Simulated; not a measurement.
# HgSe (F-43m): notebook

One crystal, HgSe, is run at these levels: SVWN5, PBE; tasks: band structure, single point, equation of state.

Everything below comes from runs of the program. Logs are shortened: lines on timing, memory, paths and dates and some standing lists are left out, and cuts for length are marked.

### 1 Starting point

Symmetry: F-43m, No. 216, cubic system. Conventional cell: a = 6.078 Å, b = 6.078 Å, c = 6.078 Å, α = 90.00°, β = 90.00°, γ = 90.00°. Around Hg (site symmetry -43m) lie 4 Se at 2.63 Å. Around Se (site symmetry -43m) lie 4 Hg at 2.63 Å.

### 2 Band structure, SVWN5

File input.yaml:

```yaml
crystal:
  lattice:
    - [0.0, 3.039, 3.039]
    - [3.039, 0.0, 3.039]
    - [3.039, 3.039, 0.0]
  atoms:
    - { symbol: Hg, position: [0.0, 0.0, 0.0] }
    - { symbol: Se, position: [0.75, 0.75, 0.75] }
hamiltonian:
  xc: { exchange: slater, correlation: vwn5 }
  pseudopotentials: { kind: paw }
kpoints:
  mp_grid: { grid: [8, 8, 8] }
  band_path:
    path:
      - [[0.0, 0.0, 0.0], [0.5, 0.0, 0.5], [0.5, 0.25, 0.75], [0.375, 0.375, 0.75], [0.0, 0.0, 0.0], [0.5, 0.5, 0.5], [0.625, 0.25, 0.625], [0.5, 0.25, 0.75], [0.5, 0.5, 0.5], [0.375, 0.375, 0.75]]
      - [[0.625, 0.25, 0.625], [0.5, 0.0, 0.5]]
    npoints: 14
scf:
  occupations: { method: fermi_dirac, width: 0.05 }
  n_extra_bands: 6
output:
  forces: true
  stress: true
  eigenvalues: true
  fatbands: false
  write_density: true
  write_potential: true
  elf: true
  volumetric_format: npy
```

Potentials or basis: built-in PAW.

The run is started by

```sh
$ dft run input.yaml --threads 2 --pin off --max-ram 5120MiB --backend cpu --events-out ev --progress --plain --runs-dir out
```

Standard output:

```text
Warning: RAYON_NUM_THREADS=2 ignored (pool sized by the plan → 2); use --threads N
scf.n_extra_bands = 6 over 18 filled bands (N_el = 36.0): the run solves 24 bands
Engine: dft, aarch64-unknown-linux-gnu
Pseudopotentials: kind: paw
Pseudopotential: Hg, paw, valence charge 20, recommended cutoff 420 eV (normal), Hg.paw
Pseudopotential: Se, paw, valence charge 16, recommended cutoff 420 eV (normal), Se.paw
Functional definition: unnamed
  exchange = slater_x
  correlation = vwn5_c
Crystal: 2 atoms, lattice volume = 56.133 Å³
Basis set: ecut = 420 eV, 1067 PW (Γ)
Bands: 24, of which v1, the nominal top of the filled ones, is band 18 counted from 1 (17 counted from 0)
Symmetry: 24 space group operations
Space group: F-43m (ITA 216), of the structure as read, at distance tolerance 3.8e-5 Å
k-points: 29 of 512 (time reversal used)
Non-local potential: Hg, projectors of the file, l = 0: 3, l = 1: 2, l = 2: 2, l = 3: 1
Non-local potential: Se, projectors of the file, l = 0: 2, l = 1: 2, l = 2: 3, l = 3: 1
PAW form: soft (Blöchl's): semilocal exchange-correlation on the pseudo side does not see the compensation charge
PAW frozen core: Hg, regenerated for the run's functional, and the local potential with it (the file was generated under x = pbe(κ = 0.804, μ = 0.2195149727645171), c = pbe(β = 0.06672455060314922))
PAW frozen core: Se, regenerated for the run's functional, and the local potential with it (the file was generated under x = pbe(κ = 0.804, μ = 0.2195149727645171), c = pbe(β = 0.06672455060314922))
PAW one-centre angular grid: Hg, 590 points (default); XC on 64 Gauss nodes
PAW one-centre angular grid: Se, 590 points (default); XC on 64 Gauss nodes
Initial density: superposition of atomic densities (neutral atoms: chi_scale 0, normalization atom), corrected by the library's trained network
Initial wavefunctions: pseudopotential atomic-orbital guess
Functional: x = slater, c = vwn5
SCF iter   1: F=—  HF=-18907.355460 eV  |F-HF|=—  |Δ(HF+E_count)|=         —  Δρ=4.88e-3  dr2=1.13e-2  ethr=1.77e-3  ⟨swp⟩=6.0  Hψ=3135  notcnv=0
preconditioner: auto → none  [insulator: Δε(μ)=0.498 eV  Ē_g=12.852 eV  σ=0.050 eV  W_gap=0.74  n_scr=14 (ndim 8)  ℏωp=21.0 eV  f_vac=0.193  D(μ)=0.06/eV (n_scr^D=0)  ε∞_Penn≈3.7]
SCF iter   2: F=—  HF=-18907.353103 eV  |F-HF|=—  |Δ(HF+E_count)|=   2.36e-3  Δρ=2.26e-3  dr2=1.11e-3  ethr=3.14e-5  ⟨swp⟩=2.2  Hψ=1329  notcnv=0  defer=37
SCF iter   3: F=—  HF=-18907.352979 eV  |F-HF|=—  |Δ(HF+E_count)|=   1.24e-4  Δρ=8.07e-4  dr2=1.70e-4  ethr=3.09e-6  ⟨swp⟩=1.5  Hψ=843  notcnv=0  defer=37
SCF iter   4: F=—  HF=-18907.352960 eV  |F-HF|=—  |Δ(HF+E_count)|=   1.95e-5  Δρ=1.16e-4  dr2=9.53e-6  ethr=4.72e-7  ⟨swp⟩=2.0  Hψ=929  notcnv=0  defer=37
SCF iter   5: F=—  HF=-18907.352955 eV  |F-HF|=—  |Δ(HF+E_count)|=   5.20e-6  Δρ=2.20e-5  dr2=2.36e-7  ethr=2.65e-8  ⟨swp⟩=2.1  Hψ=911  notcnv=0  defer=37
SCF iter   6: F=-18907.352955 eV  HF=-18907.352955 eV  |F-HF|=3.15e-9  |Δ(HF+E_count)|=   2.56e-8  Δρ=6.37e-6  dr2=1.24e-8  ethr=2.78e-10  ⟨swp⟩=10.9  Hψ=4589  notcnv=0
SCF 1 converged in 6 iterations: F = -18907.352955 eV  dr2 = 1.24e-8
NSCF: frozen V_eff on 142 k-points
SCF converged after 6 iterations
Free energy (F): -18907.352955 eV
Harris-Foulkes:  -18907.352955 eV  (|F-HF|=3.15e-9)
Internal energy: -18907.352357 eV  (E = F + TS)
E sigma→0 (E₀):  -18907.352656 eV
Entropy (-TS):   -0.000598 eV (-0.299 meV/atom)
Fermi energy:    8.615365 eV
--- Per-component energies (eV) ---
  E_band       = -884.935326
  E_kinetic    = 722.701048
  E_local      = -5791.481850  (includes V_loc(G=0)·N_el)
  E_nonlocal   = -507.940498
  E_hartree    = 2642.815615
  E_xc         = -322.180012
  E_vxc        = -360.025270  (∫ρ·V_xc dr)
  E_paw        = -11483.298139  (= ΣΔE_a)
  E_vpaw       = -233.822524  (= ΣTr[D̂ρ^β])
  E_aug_tail   = 0.000250  (compensation charges beyond the density's cutoff)
  E_ewald      = -4170.766268
  E_core_change = 2.797498  (= ΣΔE_core)
  E_smearing   = -0.000598  (= −TS)
  E_closure    = -0.000000  (closes the sum)
  Σ components = -18907.352955   (vs F -18907.352955, Δ=0.00e0)
--- Forces (eV/Å), atoms counted from 1 ---
  atom   1  Hg    -0.00000000    -0.00000000    -0.00000000
  atom   2  Se     0.00000000    -0.00000000    -0.00000000
  max |Σ_I F_I| component: 2.31e-17 eV/Å
--- Stress (GPa, compression-positive) ---
       -0.446621       0.000000      -0.000000
       -0.000000      -0.446621       0.000000
       -0.000000       0.000000      -0.446621
  P = ⅓ Tr σ = -0.4466 GPa (-4.466 kbar)
--- Band table (eV; the first three rows and the last of 29) ---
  k-point 0: bands = ["-106.1129", "-54.4259", "-54.4259", "-54.4259", "-39.1625", "-39.1625", "-39.1625", "-39.1588", "-39.1588", "-4.9900", "1.3747", "1.3747", "1.3747", "2.1270", "2.1270", "7.4065", "8.5610", "8.5610", "8.5610", "13.9558", "13.9558", "13.9558", "16.7737", "19.9260"]
  k-point 1: bands = ["-106.1129", "-54.4260", "-54.4260", "-54.4260", "-39.1625", "-39.1625", "-39.1625", "-39.1588", "-39.1588", "-4.9224", "1.3996", "1.4055", "1.4055", "2.1243", "2.1243", "6.5894", "8.3995", "8.3995", "9.0795", "13.5707", "14.1744", "14.1744", "17.7956", "18.9382"]
  k-point 2: bands = ["-106.1128", "-54.4262", "-54.4260", "-54.4260", "-39.1625", "-39.1625", "-39.1625", "-39.1588", "-39.1588", "-4.7540", "1.4739", "1.4739", "1.5344", "2.1293", "2.1293", "5.2266", "8.0396", "8.0396", "9.4880", "13.7471", "14.5628", "14.5628", "17.8434", "18.6300"]
  k-point 28: bands = ["-106.1128", "-54.4263", "-54.4262", "-54.4261", "-39.1626", "-39.1625", "-39.1625", "-39.1588", "-39.1588", "-4.3403", "1.6654", "1.7743", "2.0371", "2.0692", "2.7413", "3.1874", "5.7633", "6.1016", "12.1055", "13.5402", "14.4814", "15.8254", "18.6195", "20.7431"]
```

Run time: 5 s. Hardware: 2 threads of Arm Neoverse V2, shared host; peak memory 0.37 GiB.

What came out:

* Free energy: -18907.3530 eV
* Pressure: -0.4 GPa
* Band gap on the k mesh: none (metal or under the smearing width)

Levels at the corners of the path, in eV from the Fermi level:
```csv
point,band 15,band 16,band 17,band 18,band 19,band 20,band 21,band 22
Γ,-6.49,-1.21,-0.05,-0.05,-0.05,5.34,5.34,5.34
X,-6.13,-5.21,-2.39,-2.39,2.63,2.75,8.16,9.65
W,-5.87,-5.43,-2.85,-2.51,3.49,4.92,5.87,7.21
K,-5.97,-5.38,-3.00,-1.96,2.76,4.28,7.68,8.07
Γ,-6.49,-1.21,-0.05,-0.05,-0.05,5.34,5.34,5.34
L,-6.17,-5.66,-1.04,-1.04,0.90,6.11,6.11,6.72
U,-5.97,-5.38,-3.00,-1.96,2.76,4.28,7.68,8.07
W,-5.87,-5.43,-2.85,-2.51,3.49,4.92,5.87,7.21
L,-6.17,-5.66,-1.04,-1.04,0.90,6.11,6.11,6.72
K,-5.97,-5.38,-3.00,-1.96,2.76,4.28,7.68,8.07
U,-5.97,-5.38,-3.00,-1.96,2.76,4.28,7.68,8.07
X,-6.13,-5.21,-2.39,-2.39,2.63,2.75,8.16,9.65
```

Caveat: spin-orbit coupling is left out, which moves the levels of the heavy elements; the PAW data sets come from PBE, with cores solved anew for the run's functional, which leaves a small shift of forces and pressure.

### 3 Single point, PBE, 26.38 Å³/atom (volume scaled by 0.94)

File input.yaml:

```yaml
crystal:
  lattice:
    - [0.0, 2.9769621844, 2.9769621844]
    - [2.9769621844, 0.0, 2.9769621844]
    - [2.9769621844, 2.9769621844, 0.0]
  atoms:
    - { symbol: Hg, position: [0.0, 0.0, 0.0] }
    - { symbol: Se, position: [0.75, 0.75, 0.75] }
hamiltonian:
  xc: pbe
  pseudopotentials: { kind: paw, core: small }
kpoints:
  mp_grid: { grid: [8, 8, 8] }
scf:
  occupations: { method: fermi_dirac, width: 0.05 }
output:
  forces: true
  stress: true
  eigenvalues: true
```

Potentials or basis: built-in PAW.

The run is started by

```sh
$ dft run input.yaml --threads 2 --pin off --max-ram 5120MiB --backend cpu --events-out ev --progress --plain --runs-dir out
```

Standard output:

```text
Warning: RAYON_NUM_THREADS=2 ignored (pool sized by the plan → 2); use --threads N
[... 4 set-up lines as earlier in the session ...]
Functional definition: PBE
  parameter kappa = 0.804
  parameter beta = 0.06672455060314922
  exchange = pbe_x(kappa = kappa, mu = beta*pi^2/3)
  correlation = pbe_c(beta = beta)
Crystal: 2 atoms, lattice volume = 52.765 Å³
Basis set: ecut = 420 eV, 965 PW (Γ), exchange–correlation on 60×60×60 points (8 copies of the dense FFT grid, shifted against one another)
Bands: 22, of which v1, the nominal top of the filled ones, is band 18 counted from 1 (17 counted from 0)
[... 2 set-up lines as earlier in the session ...]
k-points: 29 of 512 (time reversal used)
[... 6 set-up lines as earlier in the session ...]
[... 12 lines left out ...]
SCF converged after 6 iterations
Free energy (F): -19282.743436 eV
Harris-Foulkes:  -19282.743436 eV  (|F-HF|=7.15e-9)
Internal energy: -19282.742887 eV  (E = F + TS)
E sigma→0 (E₀):  -19282.743162 eV
Entropy (-TS):   -0.000549 eV (-0.275 meV/atom)
Fermi energy:    10.028662 eV
--- Per-component energies (eV) ---
  E_band       = -840.267309
  E_kinetic    = 724.315501
  E_local      = -5632.294662  (includes V_loc(G=0)·N_el)
  E_nonlocal   = -522.966951
  E_hartree    = 2586.821705
  E_xc         = -325.510126
  E_vxc        = -361.712648  (∫ρ·V_xc dr)
  E_paw        = -11855.426578  (= ΣΔE_a)
  E_vpaw       = -221.253714  (= ΣTr[D̂ρ^β])
  E_aug_tail   = 0.000352  (compensation charges beyond the density's cutoff)
  E_ewald      = -4257.682128
  E_smearing   = -0.000549  (= −TS)
  E_closure    = 0.000000  (closes the sum)
  Σ components = -19282.743436   (vs F -19282.743436, Δ=0.00e0)
--- Forces (eV/Å), atoms counted from 1 ---
  atom   1  Hg    -0.00000000     0.00000000     0.00000000
  atom   2  Se     0.00000000    -0.00000000    -0.00000000
  max |Σ_I F_I| component: 9.25e-18 eV/Å
--- Stress (GPa, compression-positive) ---
        9.352456      -0.000000      -0.000000
       -0.000000       9.352456       0.000000
       -0.000000       0.000000       9.352456
  P = ⅓ Tr σ = 9.3525 GPa (93.525 kbar)
--- Band table (eV; the first three rows and the last of 29) ---
  k-point 0: bands = ["-104.7569", "-53.2312", "-53.2312", "-53.2312", "-37.7385", "-37.7385", "-37.7385", "-37.7340", "-37.7340", "-3.9731", "2.3954", "2.3954", "2.3954", "3.2557", "3.2557", "9.1247", "9.9797", "9.9797", "9.9797", "15.3866", "15.3866", "15.3866"]
  k-point 1: bands = ["-104.7569", "-53.2313", "-53.2312", "-53.2312", "-37.7385", "-37.7385", "-37.7385", "-37.7340", "-37.7340", "-3.8963", "2.4209", "2.4302", "2.4302", "3.2526", "3.2526", "8.1166", "9.7986", "9.7986", "10.6382", "15.0640", "15.6239", "15.6239"]
  k-point 2: bands = ["-104.7569", "-53.2316", "-53.2313", "-53.2313", "-37.7387", "-37.7385", "-37.7385", "-37.7340", "-37.7340", "-3.7048", "2.5075", "2.5075", "2.5646", "3.2586", "3.2586", "6.5830", "9.3963", "9.3963", "11.0825", "15.3484", "16.0415", "16.0415"]
  k-point 28: bands = ["-104.7569", "-53.2317", "-53.2317", "-53.2315", "-37.7388", "-37.7386", "-37.7385", "-37.7340", "-37.7339", "-3.2322", "2.7139", "2.8567", "3.1342", "3.1928", "3.9920", "4.3063", "6.8719", "7.3010", "13.7943", "15.0643", "16.1192", "17.3791"]
```

Run time: 1.3 s. Hardware: 2 threads of Arm Neoverse V2, shared host; peak memory 0.33 GiB.

Results:

| Property | Result |
| --- | --- |
| Free energy | -19282.7434 eV |
| Pressure | 9.4 GPa |
| Band gap on the k mesh | none (metal or under the smearing width) |

### 4 Single point, PBE, 26.94 Å³/atom (volume scaled by 0.96)

input.yaml: that of step 3 with these lines changed.

```diff
@@ -2,5 +2,5 @@
   lattice:
-    - [0.0, 2.9769621844, 2.9769621844]
-    - [2.9769621844, 0.0, 2.9769621844]
-    - [2.9769621844, 2.9769621844, 0.0]
+    - [0.0, 2.9979273976, 2.9979273976]
+    - [2.9979273976, 0.0, 2.9979273976]
+    - [2.9979273976, 2.9979273976, 0.0]
   atoms:
@@ -19 +19,5 @@
   eigenvalues: true
+  write_density: true
+  write_potential: true
+  elf: true
+  volumetric_format: npy
```

The run is started by

```sh
$ dft run input.yaml --threads 2 --pin off --max-ram 5120MiB --backend cpu --events-out ev --progress --plain --runs-dir out
```

Wall time 1.7 s (2 threads of Arm Neoverse V2, shared host); peak memory 0.34 GiB.

Results (log left out):

```
Free energy            : -19282.8028 eV
Pressure               : 7.6 GPa
Band gap on the k mesh : none (metal or under the smearing width)
```

### 5 Single point, PBE, 27.51 Å³/atom (volume scaled by 0.98)

File input.yaml:

```yaml
crystal:
  lattice:
    - [0.0, 3.0186034123, 3.0186034123]
    - [3.0186034123, 0.0, 3.0186034123]
    - [3.0186034123, 3.0186034123, 0.0]
  atoms:
    - { symbol: Hg, position: [0.0, 0.0, 0.0] }
    - { symbol: Se, position: [0.75, 0.75, 0.75] }
hamiltonian:
  xc: pbe
  pseudopotentials: { kind: paw, core: small }
kpoints:
  mp_grid: { grid: [8, 8, 8] }
scf:
  occupations: { method: fermi_dirac, width: 0.05 }
output:
  forces: true
  stress: true
  eigenvalues: true
```

The run is started by

```sh
$ dft run input.yaml --threads 2 --pin off --max-ram 5120MiB --backend cpu --events-out ev --progress --plain --runs-dir out
```

Wall time 1.3 s (2 threads of Arm Neoverse V2, shared host); peak memory 0.33 GiB.

The run converged. Its results:

- Free energy: -19282.8508 eV
- Pressure: 6.1 GPa
- Band gap on the k mesh: none (metal or under the smearing width)

### 6 Single point, PBE, 28.07 Å³/atom

input.yaml: that of step 5 with these lines changed.

```diff
@@ -2,5 +2,5 @@
   lattice:
-    - [0.0, 3.0186034123, 3.0186034123]
-    - [3.0186034123, 0.0, 3.0186034123]
-    - [3.0186034123, 3.0186034123, 0.0]
+    - [0.0, 3.039, 3.039]
+    - [3.039, 0.0, 3.039]
+    - [3.039, 3.039, 0.0]
   atoms:
@@ -19 +19,5 @@
   eigenvalues: true
+  write_density: true
+  write_potential: true
+  elf: true
+  volumetric_format: npy
```

Potentials or basis: built-in PAW.

The run is started by

```sh
$ dft run input.yaml --threads 2 --pin off --max-ram 5120MiB --backend cpu --events-out ev --progress --plain --runs-dir out
```

Wall time 1.8 s (2 threads of Arm Neoverse V2, shared host); peak memory 0.34 GiB.

Results (log left out):

| Property | Result |
| --- | --- |
| Free energy | -19282.8886 eV |
| Pressure | 4.7 GPa |
| Band gap on the k mesh | none (metal or under the smearing width) |

### 7 Single point, PBE, 28.63 Å³/atom (volume scaled by 1.02)

input.yaml: that of step 6 with these lines changed.

```diff
@@ -2,5 +2,5 @@
   lattice:
-    - [0.0, 3.039, 3.039]
-    - [3.039, 0.0, 3.039]
-    - [3.039, 3.039, 0.0]
+    - [0.0, 3.0591264144, 3.0591264144]
+    - [3.0591264144, 0.0, 3.0591264144]
+    - [3.0591264144, 3.0591264144, 0.0]
   atoms:
```

The run is started by

```sh
$ dft run input.yaml --threads 2 --pin off --max-ram 5120MiB --backend cpu --events-out ev --progress --plain --runs-dir out
```

Wall time 1.8 s (2 threads of Arm Neoverse V2, shared host); peak memory 0.34 GiB.

The run converged. Its results:

```
Free energy            : -19282.9173 eV
Pressure               : 3.5 GPa
Band gap on the k mesh : none (metal or under the smearing width)
```

### 8 Single point, PBE, 29.19 Å³/atom (volume scaled by 1.04)

input.yaml: that of step 7 with these lines changed.

```diff
@@ -2,5 +2,5 @@
   lattice:
-    - [0.0, 3.0591264144, 3.0591264144]
-    - [3.0591264144, 0.0, 3.0591264144]
-    - [3.0591264144, 3.0591264144, 0.0]
+    - [0.0, 3.0789914282, 3.0789914282]
+    - [3.0789914282, 0.0, 3.0789914282]
+    - [3.0789914282, 3.0789914282, 0.0]
   atoms:
```

The run is started by

```sh
$ dft run input.yaml --threads 2 --pin off --max-ram 5120MiB --backend cpu --events-out ev --progress --plain --runs-dir out
```

Run time: 1.9 s. Hardware: 2 threads of Arm Neoverse V2, shared host; peak memory 0.35 GiB.

The run converged. Its results:

| Item | Value |
| --- | --- |
| Free energy | -19282.9378 eV |
| Pressure | 2.4 GPa |
| Band gap on the k mesh | none (metal or under the smearing width) |

### 9 Single point, PBE, 29.75 Å³/atom (volume scaled by 1.06)

File input.yaml:

```yaml
crystal:
  lattice:
    - [0.0, 3.0986033673, 3.0986033673]
    - [3.0986033673, 0.0, 3.0986033673]
    - [3.0986033673, 3.0986033673, 0.0]
  atoms:
    - { symbol: Hg, position: [0.0, 0.0, 0.0] }
    - { symbol: Se, position: [0.75, 0.75, 0.75] }
hamiltonian:
  xc: pbe
  pseudopotentials: { kind: paw, core: small }
kpoints:
  mp_grid: { grid: [8, 8, 8] }
scf:
  occupations: { method: fermi_dirac, width: 0.05 }
output:
  forces: true
  stress: true
  eigenvalues: true
```

Potentials or basis: built-in PAW.

The run is started by

```sh
$ dft run input.yaml --threads 2 --pin off --max-ram 5120MiB --backend cpu --events-out ev --progress --plain --runs-dir out
```

Wall time 1.3 s (2 threads of Arm Neoverse V2, shared host); peak memory 0.34 GiB.

It converged, with:

- Free energy: -19282.9510 eV
- Pressure: 1.4 GPa
- Band gap on the k mesh: none (metal or under the smearing width)

### 10 Equation of state, PBE

Potentials or basis: built-in PAW small core.

No new run: the results of the series are fitted here.

What came out:

```
Equilibrium volume : 30.67 Å³/atom (rough: see the caveat)
Bulk modulus       : 43 GPa (rough)
```

Energy against volume, from the lowest point:
| volume (Å³/atom) | energy (meV/atom) |
| --- | --- |
| 26.383 | 103.78 |
| 26.944 | 74.07 |
| 27.505 | 50.09 |
| 28.067 | 31.18 |
| 28.628 | 16.85 |
| 29.189 | 6.60 |
| 29.751 | 0.00 |

Caveat: the minimum lies near or beyond the end of the volumes run.
